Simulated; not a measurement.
# Charge transition levels of the Mn on the Al site in AlAs, term by term

Theory: DFT PBE, scalar-relativistic, plane waves, PAW. Settings: 420 eV cutoff, 2×2×2 k-mesh, shifted by half a step, Gaussian smearing of 0.01 eV, collinear spin.

Host crystal, relaxed:

```yaml
crystal:
  lattice:
    - [4.04165, 0.00000, 0.00000]
    - [-2.02083, 3.50017, 0.00000]
    - [0.00000, 0.00000, 6.64117]
  atoms:
    - { symbol: Al, position: [0.33333, 0.66667, 0.00070] }
    - { symbol: Al, position: [0.66667, 0.33333, 0.50070] }
    - { symbol: As, position: [0.33333, 0.66667, 0.37530] }
    - { symbol: As, position: [0.66667, 0.33333, 0.87530] }
```

The Mn on the Al site was set at (0.333, 0.667, 0.001) of the host cell, in a supercell of 48 sites (1127 Å³), relaxed at fixed cell in each charge q. The host's Kohn–Sham gap is 1.70 eV and its static dielectric constant 11.5 (mean). For each charge: the supercell's free energy over the neutral one with q electrons exchanged at the valence band top, F(q) − F(0) + qE_v; the image-charge term; and the term that aligns the potential far from the defect with the host's.

```csv
q,F(q) − F(0) + qE_v (eV),image charge (eV),alignment (eV)
+1,-0.176,0.171,0.006
0,0.000,0.000,0.000
-1,0.279,0.171,-0.087
```

Add the terms and find the levels between neighbouring charges, ε(q/q′) = [A(q′) − A(q)]/(q − q′), with and without the two corrections.

A(q): 0.001 eV for +1, 0.000 eV for 0, 0.362 eV for -1.
| level | corrected (eV over E_v) | uncorrected (eV) |
| --- | --- | --- |
| (+1/0) | 0.00 | 0.18 |
| (0/-1) | 0.36 | 0.28 |

As a check, a point charge in a simple cubic cell of this volume has q²αe²/(2εL) = 0.171 q² eV (e² = 14.40 eV Å, α = 2.837, L = 10.41 Å); the shape of the real cell and the anisotropy of ε can change it somewhat. The term grows as q², so it pushes donor levels down and acceptor levels up.

Which of these charges is lowest with the Fermi level at the valence band top, at mid-gap and at the conduction band bottom?

The line A(q) + qE_F that lies lowest gives the charge: 0 at E_F = 0.00 eV, -1 at E_F = 0.85 eV, -1 at E_F = 1.70 eV. (+1/0) falls outside this Kohn–Sham gap, so the change of charge isn't reached within it; the real gap is usually wider and may hold a localised level, while a level that comes from a carrier in the host's bands only marks the band edge and moves with it. In charge 0 the cell has partly filled levels, from a carrier spread over the host's bands, a defect level that the small cell broadens into a band, or a degenerate defect level that the symmetric start can't split, so the levels beside it are doubtful. Charges beyond those computed could lie lower near the band edges.

The neutral defect forms at 1.85 eV with atoms taken from and returned to the elements. What are the formation energies at those three Fermi levels, and what share of sites would hold the defect at 1200 K with E_F at mid-gap, if the host still stood at that temperature?

E_f = E_f(0) + A(q) + qE_F = 1.85, 1.36, 0.52 eV. In the dilute limit the share is exp(−E_f/k_BT) = exp(−1.364/0.1034) = 1.9×10⁻⁶, leaving out degeneracy and vibrational entropy. Both elements stand at their elemental potentials, a limit that the host or competing compounds often put out of reach. The small cell and the narrow Kohn–Sham gap leave errors of tenths of an eV or more, which change the share by orders of magnitude.

Time and hardware: 7 of the runs behind this took 1.9 s to 5.8 min of wall time each (median 96 s), on 1 to 10 threads of Arm Neoverse V1 or Intel Xeon Platinum 8259CL (Skylake/Cascade Lake), where recorded. Of these: PBE single point, 35 s on 4 threads; PBE relaxation (3 runs), 4.9 to 5.8 min each on 4 threads. Launch command of the longest: `dft run input.yaml --threads 4 --pin off --max-ram 6144MiB --backend cpu --events-out ev --progress --plain --runs-dir out`. Each time covers all that its run computed. Some machines were shared with other jobs. The program was a development build.
